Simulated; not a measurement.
CaPb3: frozen-core PAW against all-electron methods

```
CELL_PARAMETERS angstrom
4.89100 0.02446 0.02446
0.02446 4.89100 0.02446
0.02446 0.02446 4.89100
ATOMIC_POSITIONS crystal
Ca 0.00000 0.00000 0.00000
Pb 0.00000 0.50000 0.50000
Pb 0.50000 0.00000 0.50000
Pb 0.50000 0.50000 0.00000
```

Atom numbers follow the list: Ca1, Pb2, Pb3, Pb4.

Conventional cell: a = 6.882 Å, b = 6.882 Å, c = 8.556 Å, α = 90.00°, β = 90.00°, γ = 120.00°. Ca (atom 1) is surrounded by 12 Pb at 3.44 to 3.48 Å. Around Pb (atom 2) lie 8 Pb at 3.44 to 3.48 Å and 4 Ca at 3.44 to 3.48 Å.

The cell is COD entry 5910096, as deposited and not checked against the literature; nothing was relaxed. It is an old determination, and later ones may differ. The listed cell was then made from it by scaling, straining or moving an atom.

Spin–orbit coupling is left out, though it moves levels of the heavy atoms by tenths of an eV or more.

Levels of theory: DFT, LDA, PAW with the program's default frozen-core files, scalar-relativistic; DFT, LDA, all-electron PAW with datasets made for the crystal, scalar-relativistic; DFT, LDA, all-electron LAPW, scalar-relativistic.

For PAW: a Γ-centred 7×7×7 k mesh, Fermi–Dirac smearing of 0.03 eV, cutoff 420 eV, no spin polarisation; the PAW files were made with PBE, and the program remakes their frozen cores for this functional. The crystal-made all-electron datasets (AE datasets) take a cutoff of 260 eV at this cell. LAPW targets a basis error of 1 meV/atom. The runs share mesh, smearing and spin set-up. Plane-wave (PAW) pressures include the program's estimate of the Pulay term.

Stress and pressure are positive in compression.

The change that made this cell: equal xy, yz and zx engineering shear strains of +1 %.

Spin–orbit coupling is left out, which moves gradients at and beside heavy atoms by some per cent and at worst by a factor of two.

In a metal, gradients converge slowly with the k mesh: the values move by tens of per cent from one mesh to another, at times in sign, so only the comparison on one mesh counts.

| quantity | PAW | AE datasets | LAPW |
| --- | --- | --- | --- |
| pressure (GPa) | -2.36 | -2.36 | -2.36 |
| stress yz (GPa) | -0.18 | -0.18 | -0.18 |
| stress xz (GPa) | -0.18 | -0.18 | -0.18 |
| stress xy (GPa) | -0.18 | -0.18 | -0.18 |
| largest principal field gradient Vzz at Pb2 (10²¹ V/m²) | 24.47 | 24.34 | – |

PAW's pressure differs from the LAPW value by about 0.01 GPa or less.

Timing: 3 timed runs behind this (inputs of 4 atoms) needed 12 to 87 s of wall time each, on one thread of Arm Neoverse V1. Launch command: `dft run input.yaml --threads 1 --pin off --max-ram 4096MiB --backend cpu --events-out ev --progress --plain --runs-dir out`. The hosts were shared, and the program was a development build.
